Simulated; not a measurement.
The following input was run with an electronic-structure code.

```yaml
crystal:
  lattice:
    - [0.0, 3.7992296725, 3.7992296725]
    - [3.7992296725, 0.0, 3.7992296725]
    - [3.7992296725, 3.7992296725, 0.0]
  atoms:
    - { symbol: K, position: [0.25, 0.25, 0.25] }
    - { symbol: K, position: [0.75, 0.75, 0.75] }
    - { symbol: Se, position: [0.0, 0.0, 0.0] }
basis:
  ecutwfc: 500
kpoints:
  mp_grid: { grid: [6, 6, 6] }
hamiltonian:
  xc: r2scan
scf:
  occupations: { method: gaussian, width: 0.02 }
output:
  forces: true
  stress: true
  eigenvalues: true
```

Command:
```bash
dft run input.yaml --threads 1 --pin off --max-ram 2560MiB --backend cpu --events-out ev --progress --plain --runs-dir out
```

Computed with DFT r2SCAN, scalar-relativistic, plane waves, PAW.

From the run's log, abridged:

```
Pseudopotentials: kind: paw
Pseudopotential: K, paw, valence charge 9, recommended cutoff 500 eV (meta_gga)
Pseudopotential: Se, paw, valence charge 16, recommended cutoff 500 eV (meta_gga)
Functional definition: r2SCAN
Crystal: 3 atoms, lattice volume = 109.677 Å³
Basis set: ecut = 500 eV, 2733 PW (Γ), exchange–correlation on 160×160×160 points (64 copies of the dense FFT grid, shifted against one another)
Bands: 21, of which v1, the nominal top of the filled ones, is band 17 counted from 1 (16 counted from 0)
Symmetry: 48 space group operations
Space group: Fm-3m (ITA 225), of the structure as read, at distance tolerance 4.8e-5 Å
k-points: 16 of 216
Initial density: superposition of atomic densities (neutral atoms: chi_scale 0, normalization atom), corrected by the library's trained network
Initial wavefunctions: pseudopotential atomic-orbital guess
Functional: x = r2scan, c = r2scan; τ floored in thin density (d = 2e-4 eV/Å³)
SCF iter   1: F=—  HF=-8566.957482 eV  |F-HF|=—  |Δ(HF+E_count)|=         —  Δρ=3.91e-3  dr2=2.60e-2  dr2_τ=5.65e-3  ethr=1.77e-3  ⟨swp⟩=6.6  Hψ=1776  notcnv=0
SCF iter   2: F=—  HF=-8566.975415 eV  |F-HF|=—  |Δ(HF+E_count)|=   1.79e-2  Δρ=1.64e-3  dr2=2.25e-3  dr2_τ=4.75e-4  ethr=7.65e-5  ⟨swp⟩=4.0  Hψ=865  notcnv=0
SCF iter   3: F=—  HF=-8566.975284 eV  |F-HF|=—  |Δ(HF+E_count)|=   1.31e-4  Δρ=7.88e-4  dr2=2.86e-4  dr2_τ=1.95e-5  ethr=6.60e-6  ⟨swp⟩=2.0  Hψ=657  notcnv=0
SCF iter   4: F=—  HF=-8566.975462 eV  |F-HF|=—  |Δ(HF+E_count)|=   1.78e-4  Δρ=1.43e-4  dr2=1.11e-5  dr2_τ=3.96e-6  ethr=8.40e-7  ⟨swp⟩=2.2  Hψ=425  notcnv=0
SCF iter   5: F=—  HF=-8566.975468 eV  |F-HF|=—  |Δ(HF+E_count)|=   5.77e-6  Δρ=1.56e-5  dr2=1.88e-7  dr2_τ=2.29e-8  ethr=3.27e-8  ⟨swp⟩=2.2  Hψ=593  notcnv=0
SCF iter   6: F=-8566.975468 eV  HF=-8566.975468 eV  |F-HF|=5.31e-9  |Δ(HF+E_count)|=   3.60e-7  Δρ=2.05e-6  dr2=3.84e-9  dr2_τ=1.15e-9  ethr=2.94e-10  ⟨swp⟩=5.6  Hψ=1475  notcnv=0
SCF 1 converged in 6 iterations: F = -8566.975468 eV  dr2 = 3.84e-9
SCF converged after 6 iterations
Free energy (F): -8566.975468 eV
Harris-Foulkes:  -8566.975468 eV  (|F-HF|=5.31e-9)
Internal energy: -8566.975468 eV  (E = F + TS)
E sigma→0 (E₀):  -8566.975468 eV
Fermi energy:    4.063283 eV
--- Per-component energies (eV) ---
  E_band       = -663.248180
  E_kinetic    = 628.762245
  E_local      = -4242.309640  (includes V_loc(G=0)·N_el)
  E_nonlocal   = -570.404725
  E_hartree    = 1908.320759
  E_xc         = -367.508867
  E_vxc        = -480.127413  (∫ρ·V_xc dr)
  E_paw        = -3500.792220  (= ΣΔE_a)
  E_vpaw       = 156.628822  (= ΣTr[D̂ρ^β])
  E_aug_tail   = -0.000214  (compensation charges beyond the density's cutoff)
  E_vtau       = 27.562918  (kinetic-family band-sum trace: ∫τ·v_τ [+ j·A + Jᵃ·Aᵃ] dr)
  E_ewald      = -2420.885665
  E_core_change = -2.157140  (= ΣΔE_core)
  E_smearing   =  0.000000  (= −TS)
--- Forces (eV/Å), atoms counted from 1 ---
  atom   1  K      0.00000000     0.00000000     0.00000000
  atom   2  K      0.00000000     0.00000000     0.00000000
  atom   3  Se     0.00000000     0.00000000     0.00000000
--- Stress (GPa, compression-positive) ---
        0.620717       0.000000       0.000000
        0.000000       0.620717       0.000000
        0.000000       0.000000       0.620717
  P = ⅓ Tr σ = 0.6207 GPa (6.207 kbar)
--- Band table (eV; the first three rows and the last of 16) ---
  k-point 0: bands = ["-42.7389", "-42.7389", "-42.7389", "-42.7369", "-42.7369", "-27.7014", "-27.6410", "-10.5115", "-10.5115", "-10.5115", "-10.3209", "-10.3209", "-10.3209", "-7.6425", "2.5949", "2.5949", "2.5949", "5.3710", "8.5772", "8.5772", "10.7097"]
  k-point 1: bands = ["-42.7389", "-42.7389", "-42.7389", "-42.7369", "-42.7369", "-27.6972", "-27.6449", "-10.5079", "-10.5004", "-10.5004", "-10.3601", "-10.3352", "-10.3352", "-7.5908", "2.4038", "2.6240", "2.6240", "5.9272", "8.5862", "8.5862", "10.0468"]
  k-point 2: bands = ["-42.7389", "-42.7389", "-42.7389", "-42.7369", "-42.7369", "-27.6857", "-27.6556", "-10.5124", "-10.4690", "-10.4690", "-10.4217", "-10.3732", "-10.3732", "-7.4932", "2.1697", "2.6824", "2.6824", "6.9613", "8.6813", "8.6813", "8.9277"]
  k-point 15: bands = ["-42.7389", "-42.7389", "-42.7389", "-42.7369", "-42.7369", "-27.6751", "-27.6651", "-10.6907", "-10.5784", "-10.4970", "-10.3603", "-10.2840", "-10.2713", "-7.3989", "2.1793", "2.5550", "2.7392", "6.5313", "8.6404", "9.3376", "9.8166"]
```

The run converged.

Time: 4.7 s on 1 thread of Intel(R) Xeon(R) Platinum 8488C (Sapphire Rapids), with other jobs on the host, peak memory 0.68 GiB.